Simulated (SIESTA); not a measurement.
Wanted: the native input for a SIESTA 5.4.2 run.

```
Task                : single point
Functional          : PBE
Potentials or basis : PseudoDojo 0.4 standard (PBE files)
Basis               : DZP (energy shift 0.003 Ry; two zetas on semicore shells)
Grid cutoff         : 800 Ry
Energy shift        : 0.003 Ry
k mesh              : 6 × 6 × 6
Occupations         : fermi-dirac, width 0.05 eV
Spin                : no spin polarisation
```

Crystal: CuCl2.

```xyz
3
Lattice="4.5206 0.0000 0.0000 0.0000 4.5206 0.0000 0.0000 0.0000 4.3177" Properties=species:S:1:pos:R:3 pbc="T T T"
Cu   -0.0399    0.0011    0.0457
Cl    0.0392    2.2606    0.0001
Cl    2.2938    0.0344    0.0035
```

The cell comes from a database or a generator and needn't be the stable form of this composition.

The cell isn't the ideal one: atoms moved at random, drawn with an rms of 0.05 Å.

The input as run:

CuCl2.fdf

```
SystemName                      CuCl2
SystemLabel                     CuCl2
NumberOfSpecies                 2
NumberOfAtoms                   3
%block ChemicalSpeciesLabel
  1  29 Cu
  2  17 Cl
%endblock ChemicalSpeciesLabel

LatticeConstant                 1.0 Ang
%block LatticeVectors
     4.5206480000     0.0000000000     0.0000000000
     0.0000000000     4.5206480000     0.0000000000
     0.0000000000     0.0000000000     4.3177120000
%endblock LatticeVectors
AtomicCoordinatesFormat         Fractional
%block AtomicCoordinatesAndAtomicSpecies
    -0.0088300000     0.0002340000     0.0105820000  1  Cu
     0.0086820000     0.5000540000     0.0000230000  2  Cl
     0.5074080000     0.0076100000     0.0008160000  2  Cl
%endblock AtomicCoordinatesAndAtomicSpecies

%block kgrid.MonkhorstPack
    6   0   0  0.0
    0   6   0  0.0
    0   0   6  0.0
%endblock kgrid.MonkhorstPack
XC.Functional                   GGA
XC.Authors                      PBE
PAO.BasisSize                   DZP
PAO.EnergyShift                 0.003 Ry
Mesh.Cutoff                     800 Ry
OccupationFunction              FD
ElectronicTemperature           0.05 eV
MaxSCFIterations                120
SCF.MustConverge                false
SCF.Mixer.Method                Pulay
SCF.Mixer.Weight                0.25
SCF.Mixer.History               8
SCF.DM.Tolerance                5.0e-05
SCF.H.Tolerance                 1.0e-03 eV
WriteForces                     true
Charge.Mulliken                 end
%block PAO.Basis
  Cu 5
  n=3 0 2
    2.369 0.000
  n=4 0 2
    7.268 0.000
  n=3 1 2
    2.657 0.000
  n=4 1 1
    7.268
  n=3 2 2
    4.927 0.000
%endblock PAO.Basis
```

Potentials or basis: PseudoDojo 0.4 standard (PBE files), DZP (energy shift 0.003 Ry; two zetas on semicore shells).

Run with:

```console
$ siesta < CuCl2.fdf > CuCl2.out 2>&1
```

Results of the run:

```yaml
Pressure: 1.3 GPa
Largest_force: 0.700 eV/Å
Band_gap_on_the_k_mesh: none (metal or under the smearing width)
```

Caveat: short orbitals over semicore shells can move pressures by several GPa; the basis of atomic orbitals isn't converged, which shifts pressures, moduli and gaps; an odd number of electrons without spin polarisation forces a metal; a magnetic or distorted state may lie lower; the run has no spin polarisation; semilocal functionals often make such compounds metallic where correlation or magnetic order opens a gap, which also shifts bond lengths.

It took 38 s on 1 thread of AMD EPYC 7R43 64-Core Processor (Zen 3), on a shared host, peak memory 0.34 GiB.
